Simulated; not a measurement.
MnIr:

```
Ir Mn
1.0
     2.72590    0.00000    0.00000
     0.00000    2.72590    0.00000
     0.00000    0.00000    3.64300
Ir Mn
1 1
Direct
  0.00000 0.00000 0.00000
  0.50000 0.50000 0.50000
```

Base run:

* Program: an electronic-structure code
* Functional: PBE
* Potentials or basis: built-in PAW
* Cutoff: 420 eV (not typed: the program's choice for these potentials)
* k mesh: 8 × 8 × 6
* Occupations: fermi-dirac, width 0.05 eV
* Spin: collinear spin, ferromagnetic start
* Starting moments: [0.4434782609, 2.9565217391] μB
* Fixed moment: 3.4 μB

Its results: pressure 7.2 GPa; site moments Ir +0.19; Mn +3.12 μB.

After a change of settings the same cell gave: pressure 131.2 GPa; site moments Ir +2.94; Mn +4.87 μB. Which change was it?
A. fixed moment from 3.4 μB to 1.1 μB; moments at the start from [0.44, 2.96] to [0.14, 0.96]
B. fixed moment from 3.4 μB to 2.3 μB; moments at the start from [0.44, 2.96] to [0.3, 2.0]
C. fixed moment from 3.4 μB to 9.2 μB; moments at the start from [0.44, 2.96] to [1.2, 8.0]
D. fixed moment from 3.4 μB to 4.6 μB; moments at the start from [0.44, 2.96] to [0.6, 4.0]

C.

Caveats: the total moment is fixed, so each spin has its own Fermi level; the thresholds are loose for stress; the pressure on the cell as given is tens of GPa (some runs).

Run times: 7 timed runs behind this (PBE single point; inputs of 2 atoms) took 2.5 to 3.3 s of wall time each (median 2.8 s), on 2 threads of Arm Neoverse V2. Launch command: `dft run input.yaml --threads 2 --pin off --max-ram 5632MiB --backend cpu --events-out ev --progress --plain --runs-dir out`. The hosts were shared, and the program was a development build.
